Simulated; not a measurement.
# CuI (P6_3mc): single point with PBE

Aim: the single point of CuI with PBE.

All numbers are computed with an electronic-structure code; they aren't measurements. Logs are shortened: lines on timing, memory, paths and dates and some standing lists are left out, and cuts for length are marked.

## 1. The structure

It takes space group P6_3mc (No. 186, hexagonal). The conventional cell has a = 4.310 Å, b = 4.310 Å, c = 7.090 Å, α = 90.00°, β = 90.00°, γ = 120.00°. I (site symmetry 3m) has 4 Cu at 2.62 to 2.73 Å as nearest neighbours. Cu (site symmetry 3m) has 4 I at 2.62 to 2.73 Å as nearest neighbours.

Measurements of this composition are mostly on another form, of space group No. 216.

## 2. Single point, PBE

input.yaml

```yaml
crystal:
  lattice:
    - [4.31, 0.0, 0.0]
    - [-2.155, 3.7325694903, 0.0]
    - [0.0, 0.0, 7.09]
  atoms:
    - { symbol: I, position: [0.6666666667, 0.3333333333, 0.885] }
    - { symbol: I, position: [0.3333333333, 0.6666666667, 0.385] }
    - { symbol: Cu, position: [0.6666666667, 0.3333333333, 0.5] }
    - { symbol: Cu, position: [0.3333333333, 0.6666666667, 0.0] }
kpoints:
  mp_grid: { grid: [4, 4, 2] }
scf:
  occupations: { method: fermi_dirac, width: 0.03 }
hamiltonian:
  xc: pbe
  pseudopotentials: { kind: all_electron, lapw: { basis_error: 0.002 } }
output:
  forces: true
  stress: true
  eigenvalues: true
```

Potentials or basis: all-electron LAPW, scalar-relativistic.

On the command line:

```sh
dft run input.yaml --threads 2 --pin off --max-ram 6144MiB --backend cpu --events-out ev --progress --plain --runs-dir out
```

Output:

```text
Warning: RAYON_NUM_THREADS=2 ignored (pool sized by the plan → 2); use --threads N
LAPW: plane waves up to 8.302 Å⁻¹, error target 2.0e-3 eV per atom; small_component_spin mean_spin; Cu in spheres of 1.298 Å, 19 of its electrons in bands, Dirac shells []; I in spheres of 1.320 Å, 25 of its electrons in bands, Dirac shells [] (how accurate: hamiltonian.pseudopotentials.lapw.basis_error, Limitations)
Engine: dft, x86_64-unknown-linux-gnu
Pseudopotentials: kind: all_electron
Pseudopotential: I, LAPW, valence charge 25, lapw/all_electron/scalar/gaussian/I, Koelling and Harmon's equation, gaussian nucleus
Pseudopotential: Cu, LAPW, valence charge 19, lapw/all_electron/scalar/gaussian/Cu, Koelling and Harmon's equation, gaussian nucleus
Functional definition: PBE
  parameter kappa = 0.804
  parameter beta = 0.06672455060314922
  exchange = pbe_x(kappa = kappa, mu = beta*pi^2/3)
  correlation = pbe_c(beta = beta)
Crystal: 4 atoms, lattice volume = 114.059 Å³
Basis set: ecut = 262.5853125856032 eV, 1099 PW (Γ), exchange–correlation at level 2
Bands: 53, of which v1, the nominal top of the filled ones, is band 44 counted from 1 (43 counted from 0)
Symmetry: 12 space group operations
Space group: P63mc (ITA 186), of the structure as read, at distance tolerance 4.8e-5 Å
k-points: 8 of 32
Non-local potential: I, projectors of the file, none
Non-local potential: Cu, projectors of the file, none
Initial density: superposition of atomic densities (chi_scale 0.1, normalization cell, long waves kept (reshape's long-wave potential 0.00 eV rms))
Initial wavefunctions: plane waves of lowest kinetic energy (no species holds an atomic orbital)
Functional: x = pbe(κ = 0.804, μ = 0.2195149727645171), c = pbe(β = 0.06672455060314922)
iter 1 solved again at ethr=3.35e-4 eV; its pass at ethr=1.00e-1 eV (dr2=2.95e-1 eV) is discarded
SCF iter   1: F=—  HF=-477353.263491 eV  |F-HF|=—  |Δ(HF+E_count)|=         —  Δρ=1.62e-2  dr2=2.97e-1  ethr=3.35e-4  ⟨swp⟩=2.8  Hψ=2838  notcnv=0
preconditioner: auto → Resta (q_TF=auto, 2.613 Å⁻¹)  ε∞=6.7  [insulator: Δε(μ)=0.443 eV  Ē_g=8.751 eV  σ=0.030 eV  W_gap=1.00  n_scr=34 (ndim 8)  ℏωp=20.9 eV  f_vac=0.215  D(μ)=0.00/eV (n_scr^D=0)  ε∞_Penn≈6.7]
SCF iter   2: F=—  HF=-477353.823126 eV  |F-HF|=—  |Δ(HF+E_count)|=   5.60e-1  Δρ=1.12e-2  dr2=2.52e-1  ethr=3.35e-4  ⟨swp⟩=3.0  Hψ=1479  notcnv=0
SCF iter   3: F=—  HF=-477352.931745 eV  |F-HF|=—  |Δ(HF+E_count)|=   8.91e-1  Δρ=7.09e-3  dr2=7.47e-2  ethr=2.87e-4  ⟨swp⟩=3.0  Hψ=1356  notcnv=0
SCF iter   4: F=—  HF=-477352.861236 eV  |F-HF|=—  |Δ(HF+E_count)|=   7.05e-2  Δρ=2.99e-3  dr2=1.23e-2  ethr=8.49e-5  ⟨swp⟩=3.0  Hψ=1355  notcnv=0
iter 5 solved again at ethr=1.06e-6 eV; its pass at ethr=1.40e-5 eV (dr2=9.33e-4 eV) is discarded
SCF iter   5: F=—  HF=-477352.856210 eV  |F-HF|=—  |Δ(HF+E_count)|=   5.03e-3  Δρ=6.59e-4  dr2=9.30e-4  ethr=1.06e-6  ⟨swp⟩=2.0  Hψ=2097  notcnv=0
SCF iter   6: F=—  HF=-477352.857062 eV  |F-HF|=—  |Δ(HF+E_count)|=   8.52e-4  Δρ=2.83e-4  dr2=2.07e-4  ethr=1.06e-6  ⟨swp⟩=3.0  Hψ=1326  notcnv=0
SCF iter   7: F=—  HF=-477352.857104 eV  |F-HF|=—  |Δ(HF+E_count)|=   4.19e-5  Δρ=1.84e-4  dr2=8.16e-5  ethr=2.35e-7  ⟨swp⟩=3.0  Hψ=1235  notcnv=0
SCF iter   8: F=—  HF=-477352.857180 eV  |F-HF|=—  |Δ(HF+E_count)|=   7.55e-5  Δρ=4.07e-5  dr2=4.14e-6  ethr=9.27e-8  ⟨swp⟩=3.0  Hψ=1318  notcnv=0
SCF iter   9: F=—  HF=-477352.857186 eV  |F-HF|=—  |Δ(HF+E_count)|=   6.38e-6  Δρ=1.32e-5  dr2=2.75e-7  ethr=4.71e-9  ⟨swp⟩=3.0  Hψ=1342  notcnv=0
SCF iter  10: F=—  HF=-477352.857187 eV  |F-HF|=—  |Δ(HF+E_count)|=   8.12e-7  Δρ=4.48e-6  dr2=3.64e-8  ethr=3.12e-10  ⟨swp⟩=3.0  Hψ=1338  notcnv=0
SCF iter  11: F=-477352.857187 eV  HF=-477352.857187 eV  |F-HF|=1.15e-8  |Δ(HF+E_count)|=   2.21e-8  Δρ=1.59e-6  dr2=5.37e-9  ethr=4.13e-11  ⟨swp⟩=3.0  Hψ=1332  notcnv=0
SCF 1 converged in 11 iterations: F = -477352.857187 eV  dr2 = 5.37e-9
SCF converged after 11 iterations
Free energy (F): -477352.857187 eV
Harris-Foulkes:  -477352.857187 eV  (|F-HF|=1.15e-8)
Internal energy: -477352.857187 eV  (E = F + TS)
E sigma→0 (E₀):  -477352.857187 eV
Fermi energy:    9.521449 eV
--- Per-component energies (eV) ---
  E_band       = -3708.156696
  E_kinetic    = 501502.586615
  E_xc         = -13563.719754
  E_electrostatic = -965291.724047  (all electrons and nuclei)
  E_smearing   = -0.000000  (= −TS)
  E_closure    = 0.000000  (closes the sum)
  E_atoms      = -477341.821958  (free atoms, spherical and without spin; not in F)
  Σ components = -477352.857187   (vs F -477352.857187, Δ=0.00e0)
  Basis errors (estimates in eV, not in F): energy 8.6e-4 per atom: plane waves 7.7e-4 (4.6e-4 summed), levels above the bands 8.2e-109, relativity 8.5e-8, radial functions 9.0e-5, core shells 1.1e-8; eigenvalues (radial functions only) 1.7e-6; not estimated: angular momenta, meshes, grids; target (lapw.basis_error) 2.0e-3; muffin-tin radii Cu 1.298 Å, I 1.320 Å
--- Forces (eV/Å), atoms counted from 1 ---
  atom   1  I      0.00000000    -0.00000000    -0.16060256
  atom   2  I      0.00000000     0.00000000    -0.16060256
  atom   3  Cu     0.00000000    -0.00000000     0.16059767
  atom   4  Cu     0.00000000     0.00000000     0.16059767
  max |Σ_I F_I| component: 9.78e-6 eV/Å
--- Stress (GPa, compression-positive) ---
        0.076914       0.000000       0.000000
        0.000000       0.076914      -0.000000
        0.000000      -0.000000      -1.047977
  P = ⅓ Tr σ = -0.2980 GPa (-2.980 kbar)
--- Band table (eV; the first three rows and the last of 8) ---
  k-point 0: bands = ["-166.9533", "-166.9533", "-113.9462", "-113.9462", "-113.9462", "-113.9462", "-113.9415", "-113.9415", "-102.4644", "-102.4644", "-59.8849", "-59.8849", "-59.8849", "-59.8849", "-59.8707", "-59.8706", "-36.7401", "-36.7401", "-36.7401", "-36.7401", "-36.7332", "-36.7332", "-36.7321", "-36.7321", "-36.7318", "-36.7318", "-4.9718", "-4.4689", "3.5804", "5.3006", "5.3006", "5.3500", "5.3500", "5.5239", "7.1252", "7.1252", "7.2308", "7.2308", "7.2869", "8.3639", "8.3639", "8.7963", "8.9606", "8.9606", "10.0615", "10.8406", "13.8173", "13.8173", "13.9690", "14.8820", "14.8820", "16.6462", "17.0258"]
  k-point 1: bands = ["-166.9533", "-166.9533", "-113.9462", "-113.9462", "-113.9462", "-113.9462", "-113.9415", "-113.9415", "-102.4644", "-102.4644", "-59.8849", "-59.8849", "-59.8849", "-59.8849", "-59.8707", "-59.8707", "-36.7401", "-36.7401", "-36.7401", "-36.7401", "-36.7332", "-36.7332", "-36.7319", "-36.7319", "-36.7319", "-36.7319", "-4.7349", "-4.7349", "4.4860", "4.4860", "5.3210", "5.3210", "5.3210", "5.3210", "7.1872", "7.1872", "7.1872", "7.1872", "7.7450", "7.7450", "8.6411", "8.6411", "8.6411", "8.6411", "11.1608", "11.1608", "14.1848", "14.1848", "14.1848", "14.1848", "14.2349", "14.2349", "17.6786"]
  k-point 2: bands = ["-166.9533", "-166.9533", "-113.9462", "-113.9462", "-113.9462", "-113.9462", "-113.9415", "-113.9415", "-102.4644", "-102.4644", "-59.8850", "-59.8850", "-59.8849", "-59.8849", "-59.8707", "-59.8706", "-36.7402", "-36.7402", "-36.7399", "-36.7399", "-36.7331", "-36.7330", "-36.7321", "-36.7321", "-36.7318", "-36.7317", "-4.7451", "-4.3513", "3.8837", "4.5050", "4.6254", "5.2421", "5.3891", "5.5224", "7.0423", "7.1211", "7.1654", "7.2447", "7.3471", "7.5652", "7.9028", "7.9151", "8.4688", "8.5749", "11.5021", "11.8204", "13.4861", "13.9800", "14.5072", "15.3012", "15.5579", "16.0319", "16.3716"]
  k-point 7: bands = ["-166.9533", "-166.9533", "-113.9462", "-113.9462", "-113.9462", "-113.9462", "-113.9415", "-113.9415", "-102.4644", "-102.4644", "-59.8850", "-59.8850", "-59.8849", "-59.8849", "-59.8706", "-59.8706", "-36.7401", "-36.7401", "-36.7399", "-36.7399", "-36.7330", "-36.7330", "-36.7320", "-36.7320", "-36.7319", "-36.7319", "-4.3605", "-4.3605", "3.6937", "3.6937", "4.8381", "4.8381", "5.4673", "5.4673", "7.1198", "7.1198", "7.2256", "7.2256", "7.3356", "7.3356", "7.5992", "7.5992", "7.9356", "7.9356", "12.1852", "12.1852", "13.8492", "13.8492", "14.6534", "14.6534", "15.5914", "15.5914", "18.4929"]
```

It took 23 s on 2 threads of AMD EPYC 7R43 (Zen 3), shared host; peak memory 0.37 GiB.

Results:

| Property | Result |
| --- | --- |
| Free energy | -477352.8572 eV |
| Pressure | -0.3 GPa |
| Largest force | 0.161 eV/Å |
| Band gap on the k mesh | 1.10 eV, direct |

Forces in eV/Å, atoms in the order of the input:
```
I    0.000  0.000 -0.161
I    0.000  0.000 -0.161
Cu   0.000  0.000  0.161
Cu   0.000  0.000  0.161
```

Caveat: the k mesh is coarse (spacing up to 0.44 Å⁻¹), so the values aren't converged; spin-orbit coupling is left out, which moves the levels of the heavy elements.
